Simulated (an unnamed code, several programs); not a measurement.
A 3-atom cell of CaC₂ (R-3m) from a materials database, relaxed with r2SCAN in the unnamed code (plane waves, PAW): it is trigonal, R-3m (No. 166); a = 3.862 Å, c = 11.783 Å in the conventional setting, 16.91 Å³ an atom. Ca has 6 C at 2.60 Å; C has 1 C at 1.25 Å and 3 Ca at 2.60 Å. The cell was then scaled with its shape and fractional coordinates held, which makes it stiffer than a relaxed compression. No spin polarisation and no zero-point or thermal motion.

| V (Å³/atom) | E (meV/atom) |
| --- | --- |
| 15.897 | 19.45 |
| 16.404 | 4.63 |
| 16.911 | 0.00 |
| 17.926 | 16.11 |

(1) Pass a cubic E = c₀ + c₁u + c₂u² + c₃u³, with u = V − 16.785 Å³, through these points.

(2) Where is the minimum, and what bulk modulus follows?

(3) Predict the energy and the pressure at the withheld volume, 17.419 Å³.

Answers

(1) c₀ = 0.27, c₁ = -4.376, c₂ = 17.910, c₃ = -1.6721 (meV and Å³).

(2) dE/du = 0 at u = +0.124, so V₀ = 16.91 Å³. B = V₀ d²E/dV² = 16.91 × (2c₂ + 6c₃u) = 16.91 × 34.572 = 585 meV/Å³, and 1 meV/Å³ is 0.16022 GPa: 94 GPa. A third-order Birch-Murnaghan fit to all five points gives 16.91 Å³ and 93 GPa.

(3) With u = +0.634: E ≈ 4.27 meV and P = −dE/dV ≈ -2.61 GPa. The run gives 4.22 meV and, from its stress, -2.60 GPa.

Run times: 5 of the runs behind this (r2SCAN single point; inputs of 3 atoms) took 2.5 s of wall time each, on 2 threads of Arm Neoverse V1. Launch command: `dft run input.yaml --threads 2 --pin off --max-ram 2764MiB --backend cpu --events-out ev --progress --plain --runs-dir out`. The hosts were shared, and the unnamed code was a development build.
